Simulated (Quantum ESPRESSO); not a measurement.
# ZrC (Fm-3m) in Quantum ESPRESSO: notebook, part 2 of 2

Quantum ESPRESSO 7.5. Earlier steps stand in the parts before.

**3. Phonons, AM05**

File pw.in:

```
&CONTROL
  calculation = 'scf'
  prefix = 'pwscf'
  outdir = './tmp'
  pseudo_dir = './pseudo'
  tprnfor = .true.
  tstress = .true.
  disk_io = 'low'
/
&SYSTEM
  ibrav = 0
  nat = 2
  ntyp = 2
  ecutwfc = 45
  ecutrho = 360
  nbnd = 14
  input_dft = 'XC-000I-000I-120L-135L-000I-000I'
  occupations = 'smearing'
  smearing = 'mv'
  degauss = 0.01469973
/
&ELECTRONS
  conv_thr = 4d-10
  electron_maxstep = 120
  mixing_beta = 0.5
/
ATOMIC_SPECIES
Zr    91.2240 zr_pbe_v1.uspp.F.UPF
C     12.0110 c_pbe_v1.2.uspp.F.UPF
CELL_PARAMETERS angstrom
   0.0000000000    2.3650000000    2.3650000000
   2.3650000000    0.0000000000    2.3650000000
   2.3650000000    2.3650000000    0.0000000000
ATOMIC_POSITIONS crystal
Zr     0.5000000000    0.5000000000    0.5000000000
C      0.0000000000    0.0000000000    0.0000000000
K_POINTS automatic
10 10 10 0 0 0
```

File relax.in:

```
&CONTROL
  calculation = 'vc-relax'
  prefix = 'pwscf'
  outdir = './tmp'
  pseudo_dir = './pseudo'
  tprnfor = .true.
  tstress = .true.
  disk_io = 'low'
  nstep = 40
  forc_conv_thr = 0.0001
  etot_conv_thr = 1d-06
/
&SYSTEM
  ibrav = 0
  nat = 2
  ntyp = 2
  ecutwfc = 45
  ecutrho = 360
  nbnd = 14
  input_dft = 'XC-000I-000I-120L-135L-000I-000I'
  occupations = 'smearing'
  smearing = 'mv'
  degauss = 0.01469973
/
&ELECTRONS
  conv_thr = 4d-10
  electron_maxstep = 120
  mixing_beta = 0.5
/
&IONS
  ion_dynamics = 'bfgs'
/
&CELL
  cell_dynamics = 'bfgs'
  press = 0
  press_conv_thr = 0.2
/
ATOMIC_SPECIES
Zr    91.2240 zr_pbe_v1.uspp.F.UPF
C     12.0110 c_pbe_v1.2.uspp.F.UPF
CELL_PARAMETERS angstrom
   0.0000000000    2.3650000000    2.3650000000
   2.3650000000    0.0000000000    2.3650000000
   2.3650000000    2.3650000000    0.0000000000
ATOMIC_POSITIONS crystal
Zr     0.5000000000    0.5000000000    0.5000000000
C      0.0000000000    0.0000000000    0.0000000000
K_POINTS automatic
10 10 10 0 0 0
```

File scf2.in:

```
&CONTROL
  calculation = 'scf'
  prefix = 'pwscf'
  outdir = './tmp'
  pseudo_dir = './pseudo'
  tprnfor = .true.
  tstress = .true.
  disk_io = 'low'
/
&SYSTEM
  ibrav = 0
  nat = 2
  ntyp = 2
  ecutwfc = 45
  ecutrho = 360
  nbnd = 14
  input_dft = 'XC-000I-000I-120L-135L-000I-000I'
  occupations = 'smearing'
  smearing = 'mv'
  degauss = 0.01469973
/
&ELECTRONS
  conv_thr = 1d-13
  electron_maxstep = 120
  mixing_beta = 0.5
  startingpot = 'file'
  startingwfc = 'file'
/
ATOMIC_SPECIES
Zr    91.2240 zr_pbe_v1.uspp.F.UPF
C     12.0110 c_pbe_v1.2.uspp.F.UPF
CELL_PARAMETERS angstrom
   0.0000000000    2.3339612777    2.3339612777
   2.3339612777    0.0000000000    2.3339612777
   2.3339612777    2.3339612777    0.0000000000
ATOMIC_POSITIONS crystal
Zr     0.5000000000    0.5000000000    0.5000000000
C      0.0000000000    0.0000000000    0.0000000000
K_POINTS automatic
10 10 10 0 0 0
```

File ph.in:

```
phonons of ZrC
&INPUTPH
  prefix = 'pwscf'
  outdir = './tmp'
  tr2_ph = 1d-18
  fildyn = 'dyn'
  niter_ph = 90
  alpha_mix(1) = 0.4
/
0.0000000000 0.0000000000 0.0000000000
```

File dynmat.in:

```
&INPUT
  fildyn = 'dyn'
  asr = 'crystal'
  filout = 'dynmat.disp'
  fileig = 'dynmat.eig'
/
```

Potentials or basis: GBRV 1.5 PBE.

The run is started by

```
> OMP_NUM_THREADS=1 pw.x -in pw.in > pw.out
> OMP_NUM_THREADS=1 pw.x -in relax.in > relax.out
> OMP_NUM_THREADS=1 pw.x -in scf2.in > scf2.out
> OMP_NUM_THREADS=1 ph.x -in ph.in > ph.out
> OMP_NUM_THREADS=1 dynmat.x -in dynmat.in > dynmat.out
```

pw.out:

```text
This program is part of the open-source Quantum ESPRESSO suite
     for quantum simulation of materials; please cite
         "P. Giannozzi et al., J. Phys.:Condens. Matter 21 395502 (2009);
         "P. Giannozzi et al., J. Phys.:Condens. Matter 29 465901 (2017);
         "P. Giannozzi et al., J. Chem. Phys. 152 154105 (2020);
     in publications or presentations arising from this work. More details at

     IMPORTANT: XC functional enforced from input :
     Exchange-correlation= XC-000I-000I-120L-135L-000I-000I
                           (   0   0 120 135   0   0   0)
     Any further DFT definition will be discarded
     Please, verify this is what you really want

     Message from routine setup:
     using ibrav=0 with symmetry is DISCOURAGED, use correct ibrav instead

     G-vector sticks info
     --------------------
     sticks:   dense  smooth     PW     G-vecs:    dense   smooth      PW
     Sum        1003     499    163                20539     7391    1363

     Using Slab Decomposition

     bravais-lattice index     =            0
     lattice parameter (alat)  =       6.3204  a.u.
     unit-cell volume          =     178.5336 (a.u.)^3
     number of atoms/cell      =            2
     number of atomic types    =            2
     number of electrons       =        16.00
     number of Kohn-Sham states=           14
     kinetic-energy cutoff     =      45.0000  Ry
     charge density cutoff     =     360.0000  Ry
     scf convergence threshold =      4.0E-10
     mixing beta               =       0.5000
     number of iterations used =            8  plain     mixing
     Exchange-correlation= XC-000I-000I-120L-135L-000I-000I
                           (   0   0 120 135   0   0   0)

     celldm(1)=   6.320406  celldm(2)=   0.000000  celldm(3)=   0.000000
     celldm(4)=   0.000000  celldm(5)=   0.000000  celldm(6)=   0.000000

[... 8 lines left out ...]
               b(3) = (  0.707107  0.707107 -0.707107 )

     PseudoPot. # 1 for Zr read from file:
     zr_pbe_v1.uspp.F.UPF
     Pseudo is Ultrasoft + core correction, Zval = 12.0
     Generated by new atomic code, or converted to UPF format
     Using radial grid of  887 points,  6 beta functions with:
                l(1) =   0
                l(2) =   0
                l(3) =   1
                l(4) =   1
                l(5) =   2
                l(6) =   2
     Q(r) pseudized with  6 coefficients,  rinner =    1.200   1.200   1.200
[... 26 lines left out ...]
                       cart. coord. in units 2pi/alat
        k(    1) = (   0.0000000   0.0000000   0.0000000), wk =   0.0020000
        k(    2) = (   0.0707107   0.0707107  -0.0707107), wk =   0.0160000
        k(    3) = (   0.1414214   0.1414214  -0.1414214), wk =   0.0160000
        k(    4) = (   0.2121320   0.2121320  -0.2121320), wk =   0.0160000
        k(    5) = (   0.2828427   0.2828427  -0.2828427), wk =   0.0160000
        k(    6) = (  -0.3535534  -0.3535534   0.3535534), wk =   0.0080000
[... 39 lines left out ...]
        k(   46) = (  -0.0707107  -0.3535534   0.6363961), wk =   0.0480000
        k(   47) = (  -0.7071068   0.2828427   0.0000000), wk =   0.0240000

     Dense  grid:    20539 G-vectors     FFT dimensions: (  40,  40,  40)

     Smooth grid:     7391 G-vectors     FFT dimensions: (  27,  27,  27)

     WARNING: libxc functional with ID  120 depends
      on external parameters: check the user_guide of
      QE if you need to modify them or to check their
      default values.

     WARNING: libxc functional with ID  135 depends
      on external parameters: check the user_guide of
      QE if you need to modify them or to check their
      default values.

     Initial potential from superposition of free atoms

     starting charge      15.9978, renormalised to      16.0000

     negative rho (up, down):  5.989E-02 0.000E+00
     Starting wfcs are   17 randomized atomic wfcs

     Self-consistent Calculation

     iteration #  1     ecut=    45.00 Ry     beta= 0.50
     Davidson diagonalization with overlap
     ethr =  1.00E-02,  avg # of iterations =  2.5

     negative rho (up, down):  6.094E-02 0.000E+00
[... 76 lines left out ...]
     iteration # 10     ecut=    45.00 Ry     beta= 0.50
     Davidson diagonalization with overlap
     ethr =  1.11E-11,  avg # of iterations =  2.0

     negative rho (up, down):  6.197E-02 0.000E+00

     End of self-consistent calculation

          k = 0.0000 0.0000 0.0000 (   941 PWs)   bands (ev):

   -33.3438 -11.1210 -11.1210 -11.1210   3.3831  15.5793  15.5793  15.5793
    15.6734  15.6734  15.6734  17.3760  17.3760  21.6647

          k = 0.0707 0.0707-0.0707 (   914 PWs)   bands (ev):
[... 146 lines left out ...]
   -33.2165 -11.8243 -11.3935 -11.3935   4.5854  12.5255  12.8429  14.6813
    14.6813  18.9981  20.1906  20.1906  22.4590  24.7351

          k = 0.2828 0.1414 0.0000 (   913 PWs)   bands (ev):

   -33.2920 -11.4868 -11.2481 -11.1719   4.5828  11.6853  13.2816  13.3329
    15.7606  18.0951  18.3021  19.2485  21.5936  24.4239

          k = 0.3536 0.2121-0.0707 (   907 PWs)   bands (ev):
[... 71 lines left out ...]
   -33.2164 -11.6788 -11.5457 -11.4131   5.1851  12.2266  12.2911  12.2944
    16.9948  18.6665  20.1994  21.1099  21.8991  27.3976

     the Fermi energy is    14.6347 ev

!    total energy              =    -110.50851995 Ry
     estimated scf accuracy    <          2.6E-11 Ry
     smearing contrib. (-TS)   =       0.00001247 Ry
     internal energy E=F+TS    =    -110.50853242 Ry

     The total energy is F=E-TS. E is the sum of the following terms:
     one-electron contribution =      -8.18094031 Ry
     hartree contribution      =      12.55583785 Ry
     xc contribution           =     -21.10916831 Ry
     ewald contribution        =     -93.77426165 Ry

     convergence has been achieved in  10 iterations

     negative rho (up, down):  6.197E-02 0.000E+00

     Forces acting on atoms (cartesian axes, Ry/au):

     atom    1 type  1   force =     0.00000000    0.00000000   -0.00000000
     atom    2 type  2   force =     0.00000000   -0.00000000   -0.00000000

     Total force =     0.000000     Total SCF correction =     0.000000

     Computing stress (Cartesian axis) and pressure

     negative rho (up, down):  6.197E-02 0.000E+00
          total   stress  (Ry/bohr**3)                   (kbar)     P=      -85.83
  -0.00058343  -0.00000000   0.00000000          -85.83       -0.00        0.00
   0.00000000  -0.00058343  -0.00000000            0.00      -85.83       -0.00
  -0.00000000  -0.00000000  -0.00058343           -0.00       -0.00      -85.83

=------------------------------------------------------------------------------=
   JOB DONE.
=------------------------------------------------------------------------------=
```

relax.out:

```text
This program is part of the open-source Quantum ESPRESSO suite
     for quantum simulation of materials; please cite
         "P. Giannozzi et al., J. Phys.:Condens. Matter 21 395502 (2009);
         "P. Giannozzi et al., J. Phys.:Condens. Matter 29 465901 (2017);
         "P. Giannozzi et al., J. Chem. Phys. 152 154105 (2020);
[... 2126 lines left out ...]
  -0.00000000  -0.00000111   0.00000000           -0.00       -0.16        0.00
   0.00000000   0.00000000  -0.00000111            0.00        0.00       -0.16

=------------------------------------------------------------------------------=
   JOB DONE.
=------------------------------------------------------------------------------=
```

scf2.out:

```text
This program is part of the open-source Quantum ESPRESSO suite
     for quantum simulation of materials; please cite
         "P. Giannozzi et al., J. Phys.:Condens. Matter 21 395502 (2009);
         "P. Giannozzi et al., J. Phys.:Condens. Matter 29 465901 (2017);
         "P. Giannozzi et al., J. Chem. Phys. 152 154105 (2020);
[... 432 lines left out ...]
   0.00000000  -0.00000111   0.00000000            0.00       -0.16        0.00
   0.00000000   0.00000000  -0.00000111            0.00        0.00       -0.16

=------------------------------------------------------------------------------=
   JOB DONE.
=------------------------------------------------------------------------------=
```

Results:

* Free energy: -1503.5731 eV
* Relaxed volume: 12.71 Å³/atom
* Relaxed cell: a = 3.301 Å, b = 3.301 Å, c = 3.301 Å, α = 60.00°, β = 60.00°, γ = 60.00°
* Space group after relaxing (to 0.05 Å): Fm-3m (No. 225)
* Pressure after relaxing: 0.0 GPa
* Band gap on the k mesh: none (metal or under the smearing width)
* Highest phonon frequency at Γ: 454 cm⁻¹

Step by step:
```
step  energy change (eV)  largest force (eV/Å)  pressure (GPa)  volume (Å³)
   1              0.0000                0.0000           -8.58        26.46
   2             -0.0281                0.0000            1.05        25.32
   3             -0.0285                0.0000           -0.06        25.43
   4             -0.0285                0.0000            0.00        25.43
```

Final structure:
```yaml
crystal:
  lattice:
    - [0.00000, 2.33396, 2.33396]
    - [2.33396, 0.00000, 2.33396]
    - [2.33396, 2.33396, 0.00000]
  atoms:
    - { symbol: Zr, position: [0.50000, 0.50000, 0.50000] }
    - { symbol: C, position: [0.00000, 0.00000, 0.00000] }
```

Levels at points of the mesh, in eV from the Fermi level:
| k point | band 6 | band 7 | band 8 | band 9 | band 10 | band 11 |
| --- | --- | --- | --- | --- | --- | --- |
| (0.00, 0.00, 0.00) | 0.95 | 0.95 | 0.95 | 1.05 | 1.05 | 1.05 |
| (0.00, 0.00, -0.50) | -5.45 | -3.02 | -3.02 | 4.62 | 4.62 | 5.47 |
| (0.00, -0.50, -0.50) | -2.04 | -1.92 | 0.09 | 0.09 | 4.57 | 5.84 |

Phonon frequencies in cm⁻¹ (negative: imaginary):
```csv
q point,frequencies
"(0.000, 0.000, 0.000)",-6 -6 -6 454 454 454
```

Optical modes at Γ, degenerate ones joined:
```csv
cm⁻¹,components,symmetry,active in
454,3,T1u,IR
```

Caveat: the potentials were made for another functional, which shifts forces and pressure.

**4. Phonons, WC**

Edit pw.in of step 3 so:

```diff
@@ -16,3 +16,3 @@
   nbnd = 14
-  input_dft = 'XC-000I-000I-120L-135L-000I-000I'
+  input_dft = 'wc'
   occupations = 'smearing'
```

Edit relax.in of step 3 so:

```diff
@@ -19,3 +19,3 @@
   nbnd = 14
-  input_dft = 'XC-000I-000I-120L-135L-000I-000I'
+  input_dft = 'wc'
   occupations = 'smearing'
```

Edit scf2.in of step 3 so:

```diff
@@ -16,3 +16,3 @@
   nbnd = 14
-  input_dft = 'XC-000I-000I-120L-135L-000I-000I'
+  input_dft = 'wc'
   occupations = 'smearing'
@@ -32,5 +32,5 @@
 CELL_PARAMETERS angstrom
-   0.0000000000    2.3339612777    2.3339612777
-   2.3339612777    0.0000000000    2.3339612777
-   2.3339612777    2.3339612777    0.0000000000
+   0.0000000000    2.3387603530    2.3387603530
+   2.3387603530    0.0000000000    2.3387603530
+   2.3387603530    2.3387603530    0.0000000000
 ATOMIC_POSITIONS crystal
```

ph.in is that of step 3.

dynmat.in is that of step 3.

Potentials or basis: GBRV 1.5 PBE.

The run is started by

```
> OMP_NUM_THREADS=1 pw.x -in pw.in > pw.out
> OMP_NUM_THREADS=1 pw.x -in relax.in > relax.out
> OMP_NUM_THREADS=1 pw.x -in scf2.in > scf2.out
> OMP_NUM_THREADS=1 ph.x -in ph.in > ph.out
> OMP_NUM_THREADS=1 dynmat.x -in dynmat.in > dynmat.out
```

pw.out:

```text
This program is part of the open-source Quantum ESPRESSO suite
     for quantum simulation of materials; please cite
         "P. Giannozzi et al., J. Phys.:Condens. Matter 21 395502 (2009);
         "P. Giannozzi et al., J. Phys.:Condens. Matter 29 465901 (2017);
         "P. Giannozzi et al., J. Chem. Phys. 152 154105 (2020);
     in publications or presentations arising from this work. More details at

     IMPORTANT: XC functional enforced from input :
     Exchange-correlation= WC
                           (   1   4  11   4   0   0   0)
     Any further DFT definition will be discarded
     Please, verify this is what you really want

     Message from routine setup:
     using ibrav=0 with symmetry is DISCOURAGED, use correct ibrav instead

     G-vector sticks info
     --------------------
     sticks:   dense  smooth     PW     G-vecs:    dense   smooth      PW
     Sum        1003     499    163                20539     7391    1363

     Using Slab Decomposition

     bravais-lattice index     =            0
[... 375 lines left out ...]

          k = 0.3536 0.2121-0.0707 (   907 PWs)   bands (ev):
[... 71 lines left out ...]
   -33.3189 -11.7545 -11.6226 -11.4912   5.1493  12.1985  12.2862  12.2889
    16.9613  18.6213  20.1331  21.0582  21.8410  27.3472

     the Fermi energy is    14.6028 ev

!    total energy              =    -110.69247963 Ry
     estimated scf accuracy    <          4.0E-10 Ry
     smearing contrib. (-TS)   =       0.00001200 Ry
     internal energy E=F+TS    =    -110.69249163 Ry

     The total energy is F=E-TS. E is the sum of the following terms:
     one-electron contribution =      -8.21207989 Ry
     hartree contribution      =      12.60239571 Ry
     xc contribution           =     -21.30854581 Ry
     ewald contribution        =     -93.77426165 Ry

     convergence has been achieved in  10 iterations

     negative rho (up, down):  6.221E-02 0.000E+00

     Forces acting on atoms (cartesian axes, Ry/au):

     atom    1 type  1   force =    -0.00000000   -0.00000000    0.00000000
     atom    2 type  2   force =     0.00000000   -0.00000000   -0.00000000

     Total force =     0.000000     Total SCF correction =     0.000000

     Computing stress (Cartesian axis) and pressure

     negative rho (up, down):  6.221E-02 0.000E+00
          total   stress  (Ry/bohr**3)                   (kbar)     P=      -73.31
  -0.00049835  -0.00000000  -0.00000000          -73.31       -0.00       -0.00
  -0.00000000  -0.00049835   0.00000000           -0.00      -73.31        0.00
  -0.00000000   0.00000000  -0.00049835           -0.00        0.00      -73.31

=------------------------------------------------------------------------------=
   JOB DONE.
=------------------------------------------------------------------------------=
```

relax.out:

```text
This program is part of the open-source Quantum ESPRESSO suite
     for quantum simulation of materials; please cite
         "P. Giannozzi et al., J. Phys.:Condens. Matter 21 395502 (2009);
         "P. Giannozzi et al., J. Phys.:Condens. Matter 29 465901 (2017);
         "P. Giannozzi et al., J. Chem. Phys. 152 154105 (2020);
[... 2097 lines left out ...]
  -0.00000000  -0.00000091   0.00000000           -0.00       -0.13        0.00
   0.00000000   0.00000000  -0.00000091            0.00        0.00       -0.13

=------------------------------------------------------------------------------=
   JOB DONE.
=------------------------------------------------------------------------------=
```

scf2.out:

```text
This program is part of the open-source Quantum ESPRESSO suite
     for quantum simulation of materials; please cite
         "P. Giannozzi et al., J. Phys.:Condens. Matter 21 395502 (2009);
         "P. Giannozzi et al., J. Phys.:Condens. Matter 29 465901 (2017);
         "P. Giannozzi et al., J. Chem. Phys. 152 154105 (2020);
[... 440 lines left out ...]
   0.00000000  -0.00000091   0.00000000            0.00       -0.13        0.00
  -0.00000000   0.00000000  -0.00000091           -0.00        0.00       -0.13

=------------------------------------------------------------------------------=
   JOB DONE.
=------------------------------------------------------------------------------=
```

What came out:

* Free energy: -1506.0680 eV
* Relaxed volume: 12.79 Å³/atom
* Relaxed cell: a = 3.308 Å, b = 3.308 Å, c = 3.308 Å, α = 60.00°, β = 60.00°, γ = 60.00°
* Space group after relaxing (to 0.05 Å): Fm-3m (No. 225)
* Pressure after relaxing: 0.0 GPa
* Band gap on the k mesh: none (metal or under the smearing width)
* Highest phonon frequency at Γ: 445 cm⁻¹

The path:
| step | energy change (eV) | largest force (eV/Å) | pressure (GPa) | volume (Å³) |
| --- | --- | --- | --- | --- |
| 1 | 0.0000 | 0.0000 | -7.33 | 26.46 |
| 2 | -0.0202 | 0.0000 | 0.98 | 25.48 |
| 3 | -0.0205 | 0.0000 | -0.05 | 25.59 |
| 4 | -0.0205 | 0.0000 | 0.00 | 25.59 |

Final structure:
```
Zr C
1.0
     0.00000    2.33876    2.33876
     2.33876    0.00000    2.33876
     2.33876    2.33876    0.00000
Zr C
1 1
Direct
  0.50000 0.50000 0.50000
  0.00000 0.00000 0.00000
```

Phonon frequencies in cm⁻¹ (negative: imaginary):
| q point | frequencies |
| --- | --- |
| (0.000, 0.000, 0.000) | 1 1 1 445 445 445 |

Optical modes at Γ, degenerate ones joined:
```tsv
cm⁻¹	components	symmetry	active in
445	3	T1u	IR
```

Caveat: the potentials were made for another functional, which shifts forces and pressure.

**5. The runs side by side**

```tsv
level	potentials or basis	gap on the mesh (eV)	pressure (GPa)
PBEsol	GBRV 1.5 PBEsol	none	0.0
AM05	GBRV 1.5 PBE	none	0.0
WC	GBRV 1.5 PBE	none	0.0
```

Alike in all rows: task phonons; no spin polarisation; cell relaxed; k mesh 10 × 10 × 10; cutoff (eV) 612; smearing cold 0.2 eV.

Caveats: the potentials were made for another functional, which shifts forces and pressure (some runs).

Total energies depend on the potentials used, so only differences within one code and one set of settings carry meaning.
